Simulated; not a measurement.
# TiSe2 (P-3m1): notebook

The runs below take TiSe2 through single point, relaxation of the atoms, with PBEsol+D4, PBE, PBE+D3(BJ)+U.

The COD entry that gives the cell may itself be a prediction, so a difference from it is no test against experiment.

Program: an electronic-structure code. These are calculated values, not measurements. Logs are shortened: lines on timing, memory, paths and dates and some standing lists are left out, and cuts for length are marked.

## Step 1: Starting point

It takes space group P-3m1 (No. 164, trigonal). Conventional cell: a = 3.536 Å, b = 3.536 Å, c = 6.004 Å, α = 90.00°, β = 90.00°, γ = 120.00°. Se (site symmetry 3m) has 3 Ti at 2.55 Å as nearest neighbours. Around Ti (site symmetry -3m) lie 6 Se at 2.55 Å.

## Step 2: Single point, PBEsol+D4, non-collinear spin, ferromagnetic start

File input.yaml:

```yaml
crystal:
  lattice:
    - [3.536, 0.0, 0.0]
    - [-1.768, 3.0622658278, 0.0]
    - [0.0, 0.0, 6.004]
  atoms:
    - { symbol: Se, position: [0.6666666667, 0.3333333333, 0.7448] }
    - { symbol: Se, position: [0.3333333333, 0.6666666667, 0.2552] }
    - { symbol: Ti, position: [0.0, 0.0, 0.0], spin: 1.0, spin_axis: [0.707107, 0.707107, 0.0] }
kpoints:
  mp_grid: { grid: [7, 7, 4] }
scf:
  occupations: { method: fermi_dirac, width: 0.05 }
hamiltonian:
  xc: pbesol
  dispersion: d4
  pseudopotentials: { kind: all_electron, lapw: { basis_error: 0.001 } }
magnetization:
  noncollinear: true
output:
  forces: true
  stress: true
  eigenvalues: true
```

Potentials or basis: all-electron LAPW, scalar-relativistic.

On the command line:

```console
$ dft run input.yaml --threads 2 --pin off --max-ram 6144MiB --backend cpu --events-out ev --progress --plain --runs-dir out
```

The log of the run:

```text
Warning: RAYON_NUM_THREADS=2 ignored (pool sized by the plan → 2); use --threads N
LAPW: plane waves up to 8.411 Å⁻¹, error target 1.0e-3 eV per atom; small_component_spin mean_spin; Ti in spheres of 1.282 Å, 12 of its electrons in bands, Dirac shells []; Se in spheres of 1.271 Å, 24 of its electrons in bands, Dirac shells [] (how accurate: hamiltonian.pseudopotentials.lapw.basis_error, Limitations)
Engine: dft, aarch64-unknown-linux-gnu
Pseudopotentials: kind: all_electron
Pseudopotential: Se, LAPW, valence charge 24, lapw/all_electron/scalar/gaussian/Se, Koelling and Harmon's equation, gaussian nucleus
Pseudopotential: Ti, LAPW, valence charge 12, lapw/all_electron/scalar/gaussian/Ti, Koelling and Harmon's equation, gaussian nucleus
Functional definition: PBEsol
  exchange = pbesol_x
  correlation = pbesol_c
this run first makes a single point of its starting geometry on two collinear spin channels, or without spin where it has no moments, for its own SCFs to start from. `scf.lower_state_search: off` leaves that single point out
Crystal: 3 atoms, lattice volume = 65.012 Å³
Basis set: ecut = 269.5652759229968 eV, 665 PW (Γ), exchange–correlation at level 2
Bands: 37, of which v1, the nominal top of the filled ones, is band 30 counted from 1 (29 counted from 0)
Symmetry: 12 space group operations
Space group: P-3m1 (ITA 164), of the structure as read, at distance tolerance 4.0e-5 Å
Magnetic group: BNS 164.85 (UNI 1315), of the structure as read, at distance tolerance 4.0e-5 Å
k-points: 28 of 196
Non-local potential: Se, projectors of the file, none
Non-local potential: Ti, projectors of the file, none
Initial density: superposition of atomic densities (chi_scale 0.1, normalization cell, long waves kept (reshape's long-wave potential 0.06 eV rms))
Starting moments: Σ|m| = 1 μB on 1 of 3 sites
Initial wavefunctions: plane waves of lowest kinetic energy (no species holds an atomic orbital)
Functional: x = pbesol(κ = 0.804, μ = 0.12345679012345678), c = pbesol(β = 0.046)
iter 1 solved again at ethr=1.61e-3 eV; its pass at ethr=1.00e-1 eV (dr2=9.68e-1 eV) is discarded
SCF iter   1: F=—  HF=-155373.474889 eV  |F-HF|=—  |Δ(HF+E_count)|=         —  Δρ=2.10e-2 (↑2.10e-2 ↓1.88e-2)  dr2=9.70e-1  dr2_m=1.33e-1  M=0.086 μB ∫|m|=0.186 μB  β_m=0.30  ethr=1.61e-3  ⟨swp⟩=2.0  Hψ=13455  notcnv=0
Mixer restart at iter 1: flushing history
preconditioner: auto → Kerker (q_TF=auto, 2.692 Å⁻¹)  [metal: Δε(μ)=0.016 eV  Ē_g=8.746 eV  σ=0.050 eV  W_gap=0.08  n_scr=22 (ndim 8)  ℏωp=18.4 eV  f_vac=0.049  D(μ)=1.14/eV (n_scr^D=2)]
spin=Collinear: Kerker preconditioning applied to the charge; magnetization (m = ρ↑ − ρ↓) channel mixes plain (no charge-response kernel on spin).
[... 29 lines left out ...]
iter 1 solved again at ethr=2.27e-8 eV; its pass at ethr=1.00e-1 eV (dr2=1.36e-5 eV) is discarded
SCF iter   1: F=—  HF=-155373.193583 eV  |F-HF|=—  |Δ(HF+E_count)|=         —  Δρ=6.82e-7  dr2=7.48e-10  dr2_m=3.69e-13  ethr=2.27e-8  |M|=6.91e-7 ∫|m|=2.81e-6 μB  β_m=0.30  ⟨swp⟩=5.8  Hψ=17876  notcnv=0
the basis was enlarged: its passes take 767.5 KiB over the memory plan, 2 of 2 planned eigensolver slots
preconditioner: auto → Kerker (q_TF=auto, 2.692 Å⁻¹)  [metal: Δε(μ)=0.045 eV  Ē_g=7.943 eV  σ=0.050 eV  W_gap=0.22  n_scr=22 (ndim 8)  ℏωp=18.4 eV  f_vac=0.080  D(μ)=1.14/eV (n_scr^D=2)]
spin=Noncollinear: Kerker preconditioning applied to the charge; magnetization (m_x, m_y, m_z) channels mix plain (no charge-response kernel on spin).
SCF iter   2: F=-155373.193583 eV  HF=-155373.193583 eV  |F-HF|=2.91e-10  |Δ(HF+E_count)|=   3.02e-8  Δρ=4.61e-7  dr2=1.92e-10  dr2_m=2.70e-13  ethr=1.29e-11 (applied; sched 1.25e-12)  |M|=6.06e-7 ∫|m|=2.14e-6 μB  ⟨swp⟩=4.0  Hψ=7915  notcnv=0
WARN: the starting moments were not kept: the SCF closed with an absolute magnetisation of 2.1e-6 μB, where they sum to 1 μB in size (1 site). That is at most 0.1 of that sum. Measured as dr2_m measures the in/out step, that magnetisation stands 4.1e-13 eV from none, at or under the dr2_threshold of 1.0e-7 eV: it is no larger than a step whose dr2_m would equal this threshold. The system may hold no moment; this SCF shows only that its start led to no more than that. This SCF took its magnetisation from a saved state (the deck's checkpoint.read, a session's seed or a resume), or from the single point or search that the run made first, and not from the starting moments. Where the run's atoms have moved since that state, how it is taken is a key of its own (checkpoint.density_extrapolation: follow_atoms, where typed, takes the whole of its magnetisation to them with its atoms, but for some exceptions; the density_extrapolation keyword of a session's seed is the same key). To be rid of a resumed run's state, run its deck in a fresh run directory. To be rid of the state of a single point that the run made first, give starting moments in the input or, where a deck that gives them still makes one, type scf.lower_state_search: off. To try another start, run it without that state.
SCF 2 converged in 2 iterations: F = -155373.193583 eV  dr2 = 1.92e-10
SCF converged after 2 iterations
Stability not checked: this state was not tested for a lower state beside it, because this non-collinear magnet's GGA is evaluated by the locally collinear projection, under which the energy is not smooth in the magnetisation (locally_collinear_gga; see scf.lower_state_search)
Magnetization: |M| = 0.0000 μB,  M = (+0.0000, +0.0000, -0.0000) μB
Absolute magnetization: 0.0000 μB (∫|m|)
Moment direction: held on its axis by an average over the rotations of spin about it
  site 0: m = (-0.0000, -0.0000, -0.0000) μB, |m| = 0.0000 μB  (R = 1.27 Å)
  site 1: m = (-0.0000, -0.0000, -0.0000) μB, |m| = 0.0000 μB  (R = 1.27 Å)
  site 2: m = (+0.0000, +0.0000, +0.0000) μB, |m| = 0.0000 μB  (R = 1.28 Å)
Free energy (F): -155373.193583 eV
Harris-Foulkes:  -155373.193583 eV  (|F-HF|=2.91e-10)
Internal energy: -155373.184428 eV  (E = F + TS)
E sigma→0 (E₀):  -155373.189006 eV
Entropy (-TS):   -0.009155 eV (-3.052 meV/atom)
Fermi energy:    10.094058 eV
--- Per-component energies (eV) ---
  E_band       = -3333.245487
  E_kinetic    = 158709.590624
  E_xc         = -5821.825608
  E_electrostatic = -308260.365803  (all electrons and nuclei)
  E_disp       = -0.583641  (pairwise vdW)
  E_smearing   = -0.009155  (= −TS)
  E_closure    = 0.000000  (closes the sum)
  E_atoms      = -155354.288798  (free atoms, spherical and without spin; not in F)
  Σ components = -155373.193583   (vs F -155373.193583, Δ=0.00e0)
  Basis errors (estimates in eV, not in F): energy 4.0e-4 per atom: plane waves 3.5e-4 (2.0e-4 summed), levels above the bands 1.1e-51, relativity 2.3e-8, radial functions 4.8e-5, core shells 8.1e-7; eigenvalues (radial functions only) 1.3e-6; not estimated: angular momenta, meshes, grids; target (lapw.basis_error) 1.0e-3; muffin-tin radii Ti 1.282 Å, Se 1.271 Å
--- Forces (eV/Å), atoms counted from 1 ---
  atom   1  Se     0.00000000    -0.00000000     0.08587236
  atom   2  Se    -0.00000000     0.00000000    -0.08587236
  atom   3  Ti    -0.00000000     0.00000000     0.00000000
  max |Σ_I F_I| component: 2.31e-18 eV/Å
--- Stress (GPa, compression-positive) ---
       -4.307868       0.000000      -0.000000
       -0.000000      -4.307868      -0.000000
       -0.000000      -0.000000      -2.673236
  P = ⅓ Tr σ = -3.7630 GPa (-37.630 kbar)
--- Band table (eV; the first three rows and the last of 28) ---
  k-point 0: bands = ["-197.1428", "-197.1428", "-197.1428", "-197.1428", "-136.8111", "-136.8111", "-136.8111", "-136.8111", "-136.8111", "-136.8111", "-136.8111", "-136.8111", "-136.8009", "-136.8009", "-136.8009", "-136.8009", "-47.2343", "-47.2343", "-37.2506", "-37.2506", "-37.2506", "-37.2506", "-37.2504", "-37.2504", "-37.2504", "-37.2504", "-37.2420", "-37.2420", "-37.2420", "-37.2420", "-37.2414", "-37.2414", "-37.2414", "-37.2414", "-37.2370", "-37.2370", "-37.2366", "-37.2366", "-23.5719", "-23.5719", "-23.5584", "-23.5584", "-23.5584", "-23.5584", "-3.8869", "-3.8869", "-2.4471", "-2.4471", "4.7016", "4.7016", "7.7865", "7.7865", "7.7865", "7.7865", "10.2833", "10.2833", "10.5498", "10.5498", "10.5498", "10.5498", "10.5742", "10.5742", "10.5742", "10.5742", "10.7226", "10.7226", "13.4345", "13.4345", "13.4345", "13.4345", "15.6397", "15.6397"]
  k-point 1: bands = ["-197.1428", "-197.1428", "-197.1428", "-197.1428", "-136.8111", "-136.8111", "-136.8111", "-136.8111", "-136.8111", "-136.8111", "-136.8111", "-136.8111", "-136.8009", "-136.8009", "-136.8009", "-136.8009", "-47.2343", "-47.2343", "-37.2508", "-37.2508", "-37.2508", "-37.2508", "-37.2502", "-37.2502", "-37.2502", "-37.2502", "-37.2420", "-37.2420", "-37.2420", "-37.2420", "-37.2415", "-37.2415", "-37.2415", "-37.2415", "-37.2370", "-37.2370", "-37.2366", "-37.2366", "-23.5719", "-23.5719", "-23.5584", "-23.5584", "-23.5584", "-23.5584", "-3.7413", "-3.7413", "-2.6857", "-2.6857", "5.2726", "5.2726", "7.8139", "7.8139", "7.8139", "7.8139", "8.9010", "8.9010", "10.4574", "10.4574", "10.4574", "10.4574", "10.5454", "10.5454", "10.5454", "10.5454", "11.1890", "11.1890", "13.6005", "13.6005", "13.6005", "13.6005", "15.8416", "15.8416"]
  k-point 2: bands = ["-197.1428", "-197.1428", "-197.1428", "-197.1428", "-136.8111", "-136.8111", "-136.8111", "-136.8111", "-136.8111", "-136.8111", "-136.8111", "-136.8111", "-136.8009", "-136.8009", "-136.8009", "-136.8009", "-47.2343", "-47.2343", "-37.2509", "-37.2509", "-37.2509", "-37.2509", "-37.2501", "-37.2501", "-37.2501", "-37.2501", "-37.2419", "-37.2419", "-37.2419", "-37.2419", "-37.2416", "-37.2416", "-37.2416", "-37.2416", "-37.2368", "-37.2368", "-37.2368", "-37.2368", "-23.5720", "-23.5720", "-23.5584", "-23.5584", "-23.5584", "-23.5584", "-3.4874", "-3.4874", "-3.0270", "-3.0270", "6.3064", "6.3064", "7.4789", "7.4789", "7.8425", "7.8425", "7.8425", "7.8425", "10.3527", "10.3527", "10.3527", "10.3527", "10.5352", "10.5352", "10.5352", "10.5352", "11.3045", "11.3045", "13.7646", "13.7646", "13.7646", "13.7646", "16.1139", "16.1139"]
  k-point 27: bands = ["-197.1428", "-197.1428", "-197.1428", "-197.1428", "-136.8111", "-136.8111", "-136.8111", "-136.8111", "-136.8111", "-136.8111", "-136.8111", "-136.8111", "-136.8009", "-136.8009", "-136.8009", "-136.8009", "-47.2265", "-47.2265", "-37.2503", "-37.2503", "-37.2496", "-37.2496", "-37.2496", "-37.2496", "-37.2488", "-37.2488", "-37.2421", "-37.2421", "-37.2419", "-37.2419", "-37.2417", "-37.2417", "-37.2415", "-37.2415", "-37.2358", "-37.2358", "-37.2358", "-37.2358", "-23.6313", "-23.6313", "-23.6073", "-23.6073", "-23.5494", "-23.5494", "-2.1907", "-2.1907", "-2.1331", "-2.1331", "5.5888", "5.5888", "5.7023", "5.7023", "6.7125", "6.7125", "7.0876", "7.0876", "8.0514", "8.0514", "8.0618", "8.0618", "11.0669", "11.0669", "11.2449", "11.2449", "11.5611", "11.5611", "13.1631", "13.1631", "13.7410", "13.7410", "16.9225", "16.9225"]
```

It took 77 s on 2 threads of Arm Neoverse V1, shared host; peak memory 0.76 GiB.

What came out:

| Property | Result |
| --- | --- |
| Free energy | -155373.1936 eV |
| Pressure | -3.8 GPa |
| Largest force | 0.086 eV/Å |
| Band gap on the k mesh | none (metal or under the smearing width) |
| Net moment | 0.00 μB per cell |
| Absolute moment | 0.00 μB per cell |

Forces on the atoms (eV/Å):
```
Se   0.000  0.000  0.086
Se   0.000  0.000 -0.086
Ti   0.000  0.000  0.000
```

Stress tensor (GPa, compression positive):
```
-4.31  0.00  0.00
 0.00 -4.31  0.00
 0.00  0.00 -2.67
```

Moments on the atoms (μB; x, y, z):
```
Se  0.00 0.00 0.00
Se  0.00 0.00 0.00
Ti  0.00 0.00 0.00
```

Caveat: the k mesh is thin for a metal, which can move the energy by tens of meV per atom; the starting moments weren't kept.

## Step 3: Single point, PBE

File input.yaml:

```yaml
crystal:
  lattice:
    - [3.536, 0.0, 0.0]
    - [-1.768, 3.0622658278, 0.0]
    - [0.0, 0.0, 6.004]
  atoms:
    - { symbol: Se, position: [0.6666666667, 0.3333333333, 0.7448] }
    - { symbol: Se, position: [0.3333333333, 0.6666666667, 0.2552] }
    - { symbol: Ti, position: [0.0, 0.0, 0.0] }
kpoints:
  mp_grid: { grid: [6, 6, 4] }
scf:
  occupations: { method: fermi_dirac, width: 0.02 }
hamiltonian:
  xc: pbe
  pseudopotentials: { kind: all_electron, lapw: { basis_error: 0.002 } }
output:
  forces: true
  stress: true
  eigenvalues: true
```

Potentials or basis: all-electron LAPW, scalar-relativistic.

On the command line:

```console
$ dft run input.yaml --threads 2 --pin off --max-ram 6144MiB --backend cpu --events-out ev --progress --plain --runs-dir out
```

Run time: 6.7 s. Hardware: 2 threads of Arm Neoverse V1, shared host; peak memory 0.33 GiB.

Results (log left out):

- Free energy: -155487.9949 eV
- Pressure: 1.5 GPa
- Largest force: 0.102 eV/Å
- Band gap on the k mesh: none (metal or under the smearing width)

Forces on the atoms (eV/Å):
```
Se   0.000  0.000 -0.102
Se   0.000  0.000  0.102
Ti   0.000  0.000  0.000
```

Stress tensor (GPa, compression positive):
```
0.83 0.00 0.00
0.00 0.83 0.00
0.00 0.00 2.75
```

Levels at points of the mesh, in eV from the Fermi level:
```
             k point  band 27  band 28  band 29  band 30  band 31  band 32  band 33  band 34
  (0.00, 0.00, 0.00)    -2.34     0.16     0.44     0.44     0.44     0.44     0.63     3.29
 (0.00, 0.00, -0.50)    -2.28    -2.28     0.22     0.22     0.42     0.42     1.20     3.61
 (0.00, -0.50, 0.00)    -2.78    -2.73    -2.31    -1.42     0.07     1.33     1.72     3.18
(0.00, -0.50, -0.50)    -2.73    -2.53    -1.24    -1.02    -0.18     1.33     1.69     3.07
```

Caveat: the k mesh is thin for a metal, which can move the energy by tens of meV per atom; this functional lacks dispersion, which binds the layers, so the pressure and a relaxed spacing across them are unreliable.

## Step 4: Relaxation of the atoms, PBE+D3(BJ)+U, spin-orbit coupling, no magnetisation (atoms moved at random, drawn with an rms of 0.05 Å)

File input.yaml:

```yaml
crystal:
  lattice:
    - [3.536, 0.0, 0.0]
    - [-1.768, 3.0622658278, 0.0]
    - [0.0, 0.0, 6.004]
  atoms:
    - { symbol: Se, position: [0.672382, 0.336943, 0.747606] }
    - { symbol: Se, position: [0.341187, 0.66605, 0.256172] }
    - { symbol: Ti, position: [-0.003213, 0.018254, -0.005216] }
kpoints:
  mp_grid: { grid: [7, 7, 4] }
scf:
  occupations: { method: fermi_dirac, width: 0.025 }
hamiltonian:
  xc: pbe
  dispersion: d3bj
  pseudopotentials: { kind: all_electron, lapw: { basis_error: 0.001 } }
  hubbard:
    sites: [{ species: Ti, l: d, u_eff: 3 }]
    double_counting: fll
    projectors: ortho-atomic
magnetization:
  noncollinear: true
  spin_orbit: true
output:
  forces: true
  stress: true
  hubbard: {}
relax:
  f_tol: 0.01
  max_steps: 60
```

Potentials or basis: all-electron LAPW, relativistic spinors.

On the command line:

```console
$ dft run input.yaml --threads 2 --pin off --max-ram 6144MiB --backend cpu --events-out ev --progress --plain --runs-dir out
```

Wall time 20 min (2 threads of Arm Neoverse V1, shared host); peak memory 1.8 GiB.

The run converged. Its results:

| Item | Value |
| --- | --- |
| Free energy | -155494.8227 eV |
| Energy gained by relaxing | 10.8 meV/atom |
| Ionic steps | 4 |
| Pressure after relaxing | 0.5 GPa |
| Largest force after relaxing | 0.006 eV/Å |
| Band gap on the k mesh | none (metal or under the smearing width) |

Forces on the atoms (eV/Å):
```
Se   0.000  0.000 -0.006
Se   0.000  0.000  0.006
Ti   0.000  0.000  0.000
```

Stress tensor (GPa, compression positive):
```
 0.82  0.00  0.00
 0.00  0.82  0.00
 0.00  0.00 -0.26
```

Step by step:
```tsv
step	energy change (eV)	largest force (eV/Å)
1	0.0000	0.6754
2	-0.0230	0.2343
3	-0.0324	0.0170
4	-0.0324	0.0065
```

Final structure:
```xyz
3
Lattice="3.5360 0.0000 0.0000 -1.7680 3.0623 0.0000 0.0000 0.0000 6.0040" Properties=species:S:1:pos:R:3 pbc="T T T"
Se    1.7677    1.0424    4.4547
Se   -0.0003    2.0633    1.5436
Ti   -0.0003    0.0217   -0.0029
```

Levels at points of the mesh, in eV from the Fermi level:
```
            k point  band 64  band 65  band 66  band 67  band 68  band 69
 (0.00, 0.00, 0.00)     0.15     0.31     0.31     0.43     0.43     0.50
(0.00, 0.00, -0.50)    -0.24     0.08     0.08     0.43     0.43     0.49
```

Caveat: U is the effective U less J, on atomic orbitals that reach past the spheres; the k mesh is thin for a metal, which can move the energy by tens of meV per atom; U without spin polarisation on a metal has little footing; pairwise dispersion overbinds metals, which lowers pressure and volume.

## Step 5: The runs side by side

```csv
task,level,potentials or basis,spin,U,cell,k mesh,cutoff (eV),smearing,start of the occupations,double counting,hubbard projectors,basis error allowed,gap on the mesh (eV),pressure (GPa),largest force (eV/Å)
single point,PBEsol+D4,"all-electron LAPW, scalar-relativistic","non-collinear, ferromagnetic start",-,as given,7 × 7 × 4,270,fermi-dirac 0.05 eV,-,-,-,0.001 eV/atom,none,-3.8,0.09
single point,PBE,"all-electron LAPW, scalar-relativistic",off,-,as given,6 × 6 × 4,248,fermi-dirac 0.02 eV,-,-,-,0.002 eV/atom,none,1.5,0.10
relaxation of the atoms,PBE+D3(BJ)+U,"all-electron LAPW, relativistic spinors","SOC, no magnetisation",Ti d U = 3 eV,"atoms relaxed from: atoms moved at random, drawn with an rms of 0.05 Å",7 × 7 × 4,-,fermi-dirac 0.025 eV,auto,fll,ortho-atomic,0.001 eV/atom,none,0.5,0.01
```

Caveats: the k mesh is thin for a metal, which can move the energy by tens of meV per atom; the starting moments weren't kept (some runs); this functional lacks dispersion, which binds the layers, so the pressure and a relaxed spacing across them are unreliable (some runs); U is the effective U less J, on atomic orbitals that reach past the spheres (some runs); U without spin polarisation on a metal has little footing (some runs); pairwise dispersion overbinds metals, which lowers pressure and volume (some runs).

Compare energies only between runs with the same functional and basis.
